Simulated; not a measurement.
**Structures of CdI2: which is lowest?**

Plane-wave DFT with scalar-relativistic PAW potentials, cutoff 420 eV, Γ-centred meshes chosen by cell and gap, Gaussian smearing with energies taken to zero width. Every cell was relaxed (cell and atoms) in a run of its own, within the symmetry of its start. Functional: PBEsol.

Relaxed structures (starts from databases or built by putting these elements on another compound's sites):
A. P6_3mc, 6 atoms in the computed cell, a = 4.220 Å, c = 13.933 Å; sites (symmetry × multiplicity) Cd 3m. × 2, I 3m. × 2 + 3m. × 2; start: database
B. R-3m, 3 atoms in the computed cell, a = 4.226 Å, c = 21.111 Å; sites (symmetry × multiplicity) Cd -3m × 3, I 3m × 6; start: built

Question: Rank them by energy. Could pressure change the order?

Answer:
| structure | group | E − E(lowest) (meV/atom) | V (Å³/atom) | gap on mesh (eV) |
| --- | --- | --- | --- | --- |
| A | P6_3mc | 0.0 | 35.82 | 2.25 |
| B | R-3m | 1.5 | 36.28 | 2.10 |

A and B are level within the 2 meV/atom that separate runs leave open. The two lowest differ in volume by under 3 %, too little for a first-order estimate of what pressure does to that pair (other pairs aren't weighed here). Other structures may lie lower than all of these, and vibrations aren't counted.

Spin-orbit coupling is left out, which matters for the bands of heavy elements. An odd mesh misses points on the zone edge, so a gap read on it can be too wide. Each cell of CdI2 holds layers, and where no dispersion correction was added their binding is poorly described.

Cost: of two timed runs behind this (PBEsol cell relaxation; inputs of 3 to 6 atoms), the shorter needed 34 s of wall time and the longer 5.4 min, on one thread of Arm Neoverse V1 or Intel Xeon Platinum 8259CL (Skylake/Cascade Lake). Launch command: `dft run input.yaml --threads 1 --pin off --max-ram 2560MiB --backend cpu --events-out ev --progress --plain --runs-dir out`. The hosts were shared with other jobs. The program was a development build.
